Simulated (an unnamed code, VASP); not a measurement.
# Al36CuN36 (start site: Cu_i (void)): VASP beside the unnamed code

Wanted: the spread between two codes on one cell, functional and k mesh. Of the first pair: The structure shown is the start of the unnamed-code relaxation below; VASP solves that cell, so the two are compared at the walk's first step.

Calculated with the unnamed code; plane waves, with VASP 6.6.1 beside it; r2SCAN.

## Step 1: Starting point

The cell holds 73 atoms: 36 Al, 36 N and 1 Cu. Cell: a = 9.320 Å, b = 9.320 Å, c = 9.956 Å, α = 90.0°, β = 90.0°, γ = 120.0°. It derives from AlN (AlN (P6_3mc)). Nearest the centre at fractional (0.667, 0.667, 0.345): Cu73 at 0.05 Å, N69 at 2.01 Å, N53 at 2.01 Å, Al33 at 2.02 Å, N57 at 2.05 Å, Al21 at 2.06 Å, Al17 at 2.07 Å, N66 at 2.31 Å.

Coordinates:

```xyz
73
Lattice="9.3196 0.0000 0.0000 -4.6598 8.0710 0.0000 0.0000 0.0000 9.9565" Properties=species:S:1:pos:R:3 pbc="T T T"
Al    1.5488    0.9183    2.5301
Al    0.0477    1.8077    4.9794
Al    1.5545    0.8468    7.4655
Al    0.0187    1.8368    9.9357
Al   -0.0334    3.5993    2.5203
Al   -1.5529    4.4735    4.9254
Al    0.0167    3.5415    7.4515
Al   -1.5372    4.4666    0.0401
Al   -1.5636    6.2996    2.4416
Al   -3.0986    7.1369    4.9419
Al   -1.5114    6.2831    7.4902
Al   -3.0700    7.1421    9.9408
Al    4.7037    0.8911    2.4620
Al    3.0935    1.7591    5.0081
Al    4.6581    0.8546    7.4366
Al    3.0821    1.7726    0.0343
Al    3.0764    3.5481    2.4766
Al    1.5807    4.5203    4.9947
Al    3.0731    3.5962    7.4995
Al    1.5278    4.5062    0.0328
Al    1.5061    6.2823    2.5011
Al   -0.0464    7.1867    4.9604
Al    1.5959    6.3021    7.4717
Al   -0.0223    7.1368    0.0206
Al    7.7729    0.9460    2.4906
Al    6.1827    1.7933    4.9345
Al    7.8153    0.9065    7.4611
Al    6.2326    1.8008    0.0415
Al    6.2526    3.5600    2.4711
Al    4.6929    4.4473    4.9825
Al    6.1757    3.6078    7.4373
Al    4.6388    4.4620    0.0358
Al    4.6270    6.3152    2.4849
Al    3.0813    7.1329    4.9870
Al    4.6108    6.2691    7.4686
Al    3.0646    7.1994    0.0065
N     1.5844    0.8578    4.3885
N    -0.0154    1.8410    1.8989
N     1.5417    0.9445    9.3724
N    -0.0024    1.8301    6.8399
N     0.0310    3.6260    4.3894
N    -1.5052    4.4967    1.8906
N    -0.0294    3.5467    9.3612
N    -1.5686    4.4666    6.8296
N    -1.5966    6.2737    4.4094
N    -3.0872    7.1299    1.8829
N    -1.5293    6.2383    9.3829
N    -3.1219    7.1582    6.9188
N     4.6542    0.9429    4.3664
N     3.0912    1.8201    1.8562
N     4.6147    0.9086    9.3450
N     3.1371    1.8329    6.8697
N     3.0720    3.5854    4.3487
N     1.5705    4.5245    1.8721
N     3.1302    3.6116    9.3264
N     1.5834    4.4508    6.8963
N     1.5426    6.3234    4.3682
N    -0.0287    7.1985    1.9286
N     1.5680    6.2612    9.4080
N     0.0101    7.1282    6.8908
N     7.7320    0.9317    4.3949
N     6.2264    1.8396    1.9098
N     7.7804    0.9447    9.3620
N     6.1944    1.7644    6.9101
N     6.2158    3.6363    4.3762
N     4.6259    4.4992    1.9292
N     6.2070    3.5414    9.3436
N     4.6796    4.5266    6.8907
N     4.6525    6.2937    4.3381
N     3.1326    7.1727    1.9383
N     4.6324    6.2359    9.3684
N     3.0892    7.2159    6.8955
Cu    3.1540    5.3837    3.4502
```

## Step 2: unnamed code: relaxation, r2SCAN

The unnamed code runs on its PAW soft_1 files.

The two programs are compared at the cell with which this relaxation starts, whose forces are those of its first step.

input.yaml reads:

```yaml
crystal:
  lattice:
    - [3.10652185, 3.0e-08, 0.0]
    - [-1.55326095, 2.69032682, 0.0]
    - [0.0, 0.0, 4.97823886]
  atoms:
    - { symbol: Al, position: [0.66666667, 0.33333333, 0.49920333] }
    - { symbol: Al, position: [0.33333333, 0.66666667, 0.99920333] }
    - { symbol: "N", position: [0.66666667, 0.33333333, 0.88079667] }
    - { symbol: "N", position: [0.33333333, 0.66666667, 0.38079667] }
  supercell: [3, 3, 2]
  defects:
    - { interstitial: { symbol: Cu, position: [0.666667, 0.666667, 0.345] } }
basis:
  ecutwfc: 500
  xc_grid: 2
hamiltonian:
  xc: r2scan
  pseudopotentials: { kind: paw, paw: { folder: soft_1 } }
kpoints:
  mp_grid: { grid: [1, 1, 1], shift: [0.25, 0.25, 0.25] }
magnetization:
  spin_polarized: true
  initial_magnetization: 1
  spin_locking: { lock_magnetization: hard }
scf:
  occupations: { method: fixed }
  max_iter: 60
output:
  forces: true
  charged_corrections: { epsilon: [4.49, 4.49, 4.72], static_epsilon: [8.15, 8.15, 9.65] }
relax:
  f_tol: 0.02
  max_steps: 80
  random_displacement: { amplitude: 0.05, seed: 4346 }
checkpoint:
  write: "../q0_M1.relax.run"
  compress: false
  write_wavefunctions: true
  write_every: 100000
```

The run is started by

```sh
dft run input.yaml --threads 4 --pin off --max-ram 7536MiB --backend cpu --events-out ev --progress --plain --runs-dir out
```

Numbers of over 12 decimals in the logs are rounded to 6 here.

The program printed:

```text
Warning: This run holds its total moment fixed (magnetization.spin_locking.lock_magnetization: hard) and mixes its density by anderson or broyden (scf.mixing.algorithm, typed or taken by auto). Slabs with a fixed moment have converged under broyden above another state at the same moment, at the default mixing steps and at smaller ones, and under scf.lower_state_search: standard, light or off a state that such a mixer [...]
Engine: dft, aarch64-unknown-linux-gnu
Pseudopotentials: kind: paw
Pseudopotential: Al, paw, valence charge 3, recommended cutoff 500 eV (meta_gga), soft_1/Al.paw
Pseudopotential: N, paw, valence charge 5, recommended cutoff 500 eV (meta_gga), soft_1/N.paw
Pseudopotential: Cu, paw, valence charge 19, recommended cutoff 500 eV (meta_gga), soft_1/Cu.paw
Functional definition: r2SCAN
  parameter k0 = 0.174
  parameter k1 = 0.065
  parameter a1 = 4.9479
  exchange = r2scan_x(k0 = k0, k1 = k1, a1 = a1)
  correlation = r2scan_c
Crystal: 73 atoms, lattice volume = 748.907 Å³
Basis set: ecut = 500 eV, 18913 PW (Γ), exchange–correlation on 144×144×150 points (8 copies of the dense FFT grid, shifted against one another)
Bands: 227, of which v1, the nominal top of the filled ones, is band 154 counted from 1 (153 counted from 0)
Symmetry: 1 space group operations
k-points: 1
Non-local potential: Al, projectors of the file, l = 0: 2, l = 1: 2, l = 2: 1
Non-local potential: N, projectors of the file, l = 0: 2, l = 1: 2, l = 2: 1
Non-local potential: Cu, projectors of the file, l = 0: 3, l = 1: 2, l = 2: 3, l = 3: 1
PAW form: soft (Blöchl's): semilocal exchange-correlation on the pseudo side does not see the compensation charge
PAW frozen core: Al, regenerated for the run's functional (the file was generated under x = pbe(κ = 0.804, μ = 0.219515), c = pbe(β = 0.066725))
PAW frozen core: N, regenerated for the run's functional (the file was generated under x = pbe(κ = 0.804, μ = 0.219515), c = pbe(β = 0.066725))
PAW frozen core: Cu, regenerated for the run's functional (the file was generated under x = pbe(κ = 0.804, μ = 0.219515), c = pbe(β = 0.066725))
PAW one-centre angular grid: Al, 302 points (default); XC on 160 Gauss nodes
PAW one-centre angular grid: N, 302 points (default); XC on 160 Gauss nodes
PAW one-centre angular grid: Cu, 590 points (default); XC on 160 Gauss nodes
Initial density: superposition of atomic densities (chi_scale 0.1, normalization cell, long waves kept (reshape's long-wave potential 0.42 eV rms))
Starting moments: Σ|m| = 1 μB on 73 of 73 sites
Initial wavefunctions: pseudopotential atomic-orbital guess
Functional: x = r2scan, c = r2scan; τ floored in thin density (d = 2e-4 eV/Å³)
SCF iter   1: F=—  HF=-40085.248476 eV  |F-HF|=—  |Δ(HF+E_count)|=         —  Δρ=6.97e-2 (↑6.97e-2 ↓6.86e-2)  dr2=1.77e2  dr2_τ=4.79e0  dr2_m=1.07e-1  M=1.000 μB ∫|m|=1.012 μB  β_m=1.20  ethr=3.10e-3  ⟨swp⟩=5.0  Hψ=1458  notcnv=0  defer=142
preconditioner: auto → Resta (q_TF=auto, 2.351 Å⁻¹)  ε∞=3.4  [insulator: Δε(μ)=1.470 eV  Ē_g=15.302 eV  n_scr=162 (ndim 8)  ℏωp=23.5 eV  f_vac=0.000  ε∞_Penn≈3.4]
spin=Collinear: Resta preconditioning applied to the charge; magnetization (m = ρ↑ − ρ↓) channel mixes plain (no charge-response kernel on spin).
SCF iter   2: F=—  HF=-40050.487935 eV  |F-HF|=—  |Δ(HF+E_count)|=    3.48e1  Δρ=3.55e-2 (↑3.50e-2 ↓3.55e-2)  dr2=4.94e1  dr2_τ=3.62e-1  dr2_m=1.59e-2  M=1.000 μB ∫|m|=1.119 μB  β_m=1.20  ethr=3.10e-3  ⟨swp⟩=3.0  Hψ=791  notcnv=0  defer=142  κ⁻¹=1.0e0(r=1)
SCF iter   3: F=—  HF=-40044.979199 eV  |F-HF|=—  |Δ(HF+E_count)|=    5.51e0  Δρ=1.77e-2 (↑1.76e-2 ↓1.77e-2)  dr2=6.12e0  dr2_τ=6.46e-2  dr2_m=8.36e-3  M=1.000 μB ∫|m|=1.186 μB  β_m=1.20  ethr=3.10e-3  ⟨swp⟩=3.0  Hψ=715  notcnv=0  defer=140  κ⁻¹=6.4e-2(r=2)
SCF iter   4: F=—  HF=-40045.704726 eV  |F-HF|=—  |Δ(HF+E_count)|=   7.26e-1  Δρ=1.18e-2 (↑1.18e-2 ↓1.17e-2)  dr2=2.07e0  dr2_τ=2.98e-2  dr2_m=2.34e-3  M=1.000 μB ∫|m|=1.140 μB  β_m=1.20  ethr=1.99e-3  ⟨swp⟩=2.0  Hψ=485  notcnv=0  defer=137  κ⁻¹=6.8e-3(r=3)
SCF iter   5: F=—  HF=-40045.974909 eV  |F-HF|=—  |Δ(HF+E_count)|=   2.70e-1  Δρ=3.08e-3 (↑2.63e-3 ↓3.08e-3)  dr2=2.67e-1  dr2_τ=2.24e-3  dr2_m=2.34e-3  M=1.000 μB ∫|m|=1.127 μB  β_m=1.20  ethr=6.74e-4  ⟨swp⟩=3.0  Hψ=553  notcnv=0  defer=142  κ⁻¹=1.3e-3(r=4)
[...]
k-point 0 ↓: bands = [... 150 lower, 7.1954, 7.5778, 7.6905, 12.3066, 13.0878, 13.1748, 13.2925, 13.3949, ... 69 higher]
--- Relaxed structure (8 steps of the walk, 7 accepted, 0 SCFs on fresh bases) ---
  F+E_penalty+E_count = -40050.32830449 eV   max|allowed force component| = 1.431e-2 eV/Å
  atoms:
    - { symbol: Al, position: [0.222446, 0.111324, 0.249134] }
    - { symbol: Al, position: [0.111626, 0.222084, 0.498492] }
    - { symbol: N, position: [0.222327, 0.111403, 0.440102] }
    - { symbol: N, position: [0.111445, 0.222200, 0.190550] }
    - { symbol: Al, position: [0.222225, 0.111475, 0.751013] }
    - { symbol: Al, position: [0.111008, 0.222673, 1.000312] }
    - { symbol: N, position: [0.221832, 0.111883, 0.940760] }
    - { symbol: N, position: [0.111557, 0.222149, 0.688808] }
    - { symbol: Al, position: [0.221143, 0.444089, 0.247213] }
    - { symbol: Al, position: [0.111533, 0.556819, 0.498452] }
    - { symbol: N, position: [0.218719, 0.443290, 0.439004] }
    - { symbol: N, position: [0.111373, 0.555776, 0.190464] }
    - { symbol: Al, position: [0.218796, 0.443029, 0.750769] }
    - { symbol: Al, position: [0.110891, 0.555586, 1.000262] }
    - { symbol: N, position: [0.218794, 0.443322, 0.938289] }
    - { symbol: N, position: [0.111552, 0.556152, 0.688752] }
    - { symbol: Al, position: [0.222346, 0.778195, 0.249038] }
    - { symbol: Al, position: [0.115441, 0.891430, 0.501507] }
    - { symbol: N, position: [0.222251, 0.778635, 0.440012] }
    - { symbol: N, position: [0.111228, 0.888919, 0.189606] }
    - { symbol: Al, position: [0.222258, 0.777926, 0.750998] }
    - { symbol: Al, position: [0.111212, 0.889251, 0.999538] }
    - { symbol: N, position: [0.221760, 0.777665, 0.940757] }
    - { symbol: N, position: [0.113328, 0.889970, 0.691705] }
    - { symbol: Al, position: [0.555490, 0.111295, 0.249028] }
    - { symbol: Al, position: [0.442319, 0.218247, 0.501537] }
    - { symbol: N, position: [0.555023, 0.111339, 0.440004] }
    - { symbol: N, position: [0.444870, 0.222517, 0.189604] }
    - { symbol: Al, position: [0.555778, 0.111464, 0.751022] }
    - { symbol: Al, position: [0.444454, 0.222446, 0.999527] }
    - { symbol: N, position: [0.555991, 0.111835, 0.940786] }
    - { symbol: N, position: [0.443698, 0.220369, 0.691738] }
    - { symbol: Al, position: [0.557425, 0.448581, 0.241537] }
    - { symbol: Al, position: [0.429750, 0.548368, 0.509412] }
    - { symbol: N, position: [0.550154, 0.436111, 0.448143] }
    - { symbol: N, position: [0.434866, 0.550687, 0.180235] }
    - { symbol: Al, position: [0.554473, 0.442519, 0.749608] }
    - { symbol: Al, position: [0.441869, 0.554607, 0.993901] }
    - { symbol: N, position: [0.554971, 0.444023, 0.938607] }
    - { symbol: N, position: [0.442231, 0.554487, 0.695056] }
    - { symbol: Al, position: [0.557568, 0.775997, 0.241469] }
    - { symbol: Al, position: [0.442433, 0.891134, 0.501315] }
    - { symbol: N, position: [0.551273, 0.782267, 0.448077] }
    - { symbol: N, position: [0.444748, 0.888866, 0.189752] }
    - { symbol: Al, position: [0.554480, 0.779214, 0.749522] }
    - { symbol: Al, position: [0.444378, 0.889272, 0.999608] }
    - { symbol: N, position: [0.554862, 0.778763, 0.938539] }
    - { symbol: N, position: [0.443694, 0.890058, 0.691517] }
[...]
- { symbol: Al, position: [0.889479, 0.444289, 0.247124] }
    - { symbol: Al, position: [0.784814, 0.548853, 0.509354] }
    - { symbol: N, position: [0.890184, 0.443602, 0.438927] }
    - { symbol: N, position: [0.782826, 0.551141, 0.180351] }
    - { symbol: Al, position: [0.890658, 0.443012, 0.750745] }
    - { symbol: Al, position: [0.779089, 0.554714, 0.993952] }
    - { symbol: N, position: [0.890284, 0.443283, 0.938265] }
    - { symbol: N, position: [0.779194, 0.554549, 0.694989] }
    - { symbol: Al, position: [0.885177, 0.776365, 0.241598] }
    - { symbol: Al, position: [0.785277, 0.903936, 0.509383] }
    - { symbol: N, position: [0.897604, 0.783668, 0.448139] }
    - { symbol: N, position: [0.782855, 0.898765, 0.180275] }
    - { symbol: Al, position: [0.891197, 0.779271, 0.749587] }
    - { symbol: Al, position: [0.779024, 0.891814, 0.993917] }
    - { symbol: N, position: [0.889674, 0.778795, 0.938574] }
    - { symbol: N, position: [0.779210, 0.891495, 0.695038] }
    - { symbol: Cu, position: [0.666775, 0.666868, 0.390243] }
```

Wall time 4.7 min (4 threads of Arm Neoverse V1, shared host); peak memory 2.8 GiB.

## Step 3: VASP: single point, r2SCAN, start cell, pair 1

The same cell, functional and mesh now go to VASP, with its own data sets.

Lines of VASP's logs that name or quote its potential files are left out.

INCAR reads:

```
SYSTEM = Al36CuN36
PREC = Accurate
ENCUT = 580
EDIFF = 1E-06
NELM = 200
ISMEAR = 0
SIGMA = 0.01
LREAL = Auto
ALGO = Normal
METAGGA = R2SCAN
LASPH = .TRUE.
NBANDS = 200
ISPIN = 2
MAGMOM = 0 0 0 -0 0 0 0 -0 0 0 0 0 0 0 0 0 0.01 0 0 0 0.01 0 0 0 0 0 0 -0 0 0 0 0 0.01 0 0 0 -0 0 -0 0 0 0 0.01 0 -0 0 0 0.01 -0 0 0 0.01 0.03 0.06 -0 0 0.03 0 -0 0 0 0 0.01 0 -0 0.06 0.01 -0 0.03 0.05 -0 -0 0.03
LMAXMIX = 4
LORBIT = 11
LWAVE = .FALSE.
LCHARG = .FALSE.
ISIF = 2
ISYM = 0
NUPDOWN = 1
GGA_COMPAT = .FALSE.
LMIXTAU = .TRUE.
NCORE = 2
```

POSCAR reads:

```
Al36CuN36
1.0
    9.3195655359      0.0000000860      0.0000000000
   -4.6597828424      8.0709804634      0.0000000000
    0.0000000000      0.0000000000      9.9564777190
Al N Cu
36 36 1
Direct
    0.2230735078      0.1137778718      0.2541119532
    0.1171039098      0.2239760086      0.5001184295
    0.2192611860      0.1049235573      0.7498158697
    0.1157917658      0.2275799078      0.9979146522
    0.2193877691      0.4459522604      0.2531292763
    0.1105056429      0.5542658678      0.4946900037
    0.2211913464      0.4387962525      0.7484025185
    0.1117672261      0.5534135550      0.0040277578
    0.2224838270      0.7805292070      0.2452247742
    0.1096472625      0.8842710031      0.4963489237
    0.2270653334      0.7784863325      0.7522914440
    0.1130395530      0.8849128086      0.9984222614
    0.5599198908      0.1104083892      0.2472754994
    0.4409100797      0.2179497237      0.5029944466
    0.5527612858      0.1058871294      0.7469078132
    0.4405310150      0.2196264717      0.0034484365
    0.5499102142      0.4396132501      0.2487399731
    0.4496506900      0.5600692483      0.5016534101
    0.5525354894      0.4455702710      0.7532264132
    0.4430901578      0.5583171688      0.0032966760
    0.5507981858      0.7783782876      0.2512048006
    0.4402454640      0.8904413776      0.4982058053
    0.5616648466      0.7808379639      0.7504341606
    0.4397329433      0.8842592290      0.0020718452
    0.8926483256      0.1172152414      0.2501460929
    0.7745092935      0.2221949293      0.4956096061
    0.8947474104      0.1123129869      0.7493757542
    0.7803239348      0.2231230693      0.0041664615
    0.8914584505      0.4410848149      0.2481939969
    0.7790631767      0.5510242471      0.5004253653
    0.8861715934      0.4470135865      0.7469843463
    0.7741696172      0.5528417463      0.0035940703
    0.8877058432      0.7824525102      0.2495741034
    0.7725176557      0.8837770040      0.5008826556
    0.8831122957      0.7767462643      0.7501221025
    0.7748400194      0.8920085938      0.0006508608
    0.2231463408      0.1062826239      0.4407654116
    0.1124041080      0.2281045034      0.1907183498
    0.2239329280      0.1170238220      0.9413398256
    0.1131124740      0.2267464280      0.6869764783
    0.2279641064      0.4492675948      0.4408620321
    0.1170607668      0.5571393724      0.1898858264
    0.2165638061      0.4394399166      0.9402155325
    0.1083977006      0.5534207413      0.6859429803
    0.2173361818      0.7773138604      0.4428680628
    0.1104436350      0.8834009725      0.1891133645
    0.2223690583      0.7729276522      0.9423896949
    0.1084713111      0.8869118223      0.6948995614
    0.5578113264      0.1168278075      0.4385474586
    0.4444504120      0.2255164623      0.1864324968
    0.5514497559      0.1125788814      0.9385868440
    0.4501632539      0.2270929746      0.6899699064
    0.5517380757      0.4442286744      0.4367745424
    0.4488117980      0.5605840557      0.1880331632
    0.5596111664      0.4474792088      0.9367210236
    0.4456246109      0.5514574074      0.6926446475
    0.5572582446      0.7834703579      0.4387312585
    0.4428698309      0.8919021666      0.1937050486
    0.5561340106      0.7757658417      0.9449104659
    0.4426828269      0.8831934353      0.6920925446
    0.8873756598      0.1154437095      0.4414095149
    0.7820621552      0.2279300441      0.1918190402
    0.8933740752      0.1170529315      0.9402971878
    0.7739764648      0.2186137039      0.6940271645
    0.8922283087      0.4505367024      0.4395294323
    0.7750927828      0.5574493649      0.1937606907
    0.8854139836      0.4387873245      0.9384430181
    0.7825520812      0.5608506864      0.6920810948
    0.8891129950      0.7797991771      0.4357088041
    0.7804834050      0.8887006932      0.1946794895
    0.8833786119      0.7726383371      0.9409329548
    0.7785010857      0.8940525833      0.6925597781
    0.6719549233      0.6670437336      0.3465294753
```

KPOINTS reads:

```
Points of the shifted mesh
1
Reciprocal
 0.2500000000  0.2500000000  0.2500000000 1
```

PAW data sets: Al, N and Cu (PBE family, release 64).

The run is started by

```sh
mpirun -np 8 vasp_std
```

The program printed:

```text
[banner, memory and clock lines left out]
running    8 mpi-ranks, on    1 nodes
[...]
|                                                                             |
|               ----> ADVICE to this user running VASP <----                  |
|                                                                             |
|     You enforced a specific xc type in the INCAR file but a different       |
|     [... a line on the potential file left out ...]
|     I HOPE YOU KNOW WHAT YOU ARE DOING!                                     |
|                                                                             |

 LDA part: xc-table for (None), standard interpolation
 POSCAR, INCAR and KPOINTS ok, starting setup
[...]
entering main loop
       N       E                     dE             d eps       ncg     rms          rms(c)
DAV:   1     0.183535583600E+04    0.18354E+04   -0.14621E+05   800   0.157E+03
DAV:   2    -0.533842119616E+03   -0.23692E+04   -0.21797E+04   928   0.356E+02
DAV:   3    -0.836236962525E+03   -0.30239E+03   -0.29531E+03   976   0.140E+02
DAV:   4    -0.850308769408E+03   -0.14072E+02   -0.13997E+02  1192   0.355E+01
[...]
DAV:  21    -0.692229550629E+03   -0.50795E-05   -0.10760E-05   976   0.969E-03    0.876E-03
DAV:  22    -0.692229556274E+03   -0.56457E-05   -0.23994E-06   584   0.505E-03    0.597E-03
DAV:  23    -0.692229557030E+03   -0.75525E-06   -0.13598E-06   504   0.434E-03
   1 F= -.69222956E+03 E0= -.69222956E+03  d E =-.473919E-17  mag=     1.0000
```

From OUTCAR (step 3):

```text
  FREE ENERGIE OF THE ION-ELECTRON SYSTEM (eV)
  ---------------------------------------------------
  free  energy   TOTEN  =      -692.2295570297 eV

  energy  without entropy=     -692.2295570297  energy(sigma->0) =     -692.22955703

 magnetization (x)
# of ion       s       p       d       tot
------------------------------------------
    1        0.000   0.002   0.000   0.002
    2        0.000   0.001   0.000   0.001
    3        0.000   0.001   0.000   0.001
    4       -0.000   0.000   0.000   0.000
    5        0.001   0.003   0.000   0.004
    6        0.000   0.001   0.000   0.001
    7        0.002   0.001   0.000   0.003
    8        0.000   0.000   0.000   0.000
    9        0.000   0.001   0.000   0.001
   10        0.003   0.002   0.000   0.005
   11        0.000   0.001   0.000   0.001
   12        0.001   0.001   0.000   0.001
   13        0.000   0.002   0.000   0.002
[...]
--------------------------------------------------
tot          0.275   0.236  -0.015   0.496
```

The magnetic state follows from one typed start and may not be the lowest.

[end of part 1 of 2]

[Lines on the potential files, build, host, timing and source positions are cut from VASP's logs without a mark.]

[Logs are printed without paths, hosts, clocks, repeated set-up lines and the standing remarks that a program may print on its own settings, such as how far it seeks lower states.]

[Hosts, paths, dates, database ids (printed as entryN), source tags and the programs' standing remarks are cut or masked in the printed files.]

[VASP runs that did not converge can be left out without a line of their own.]
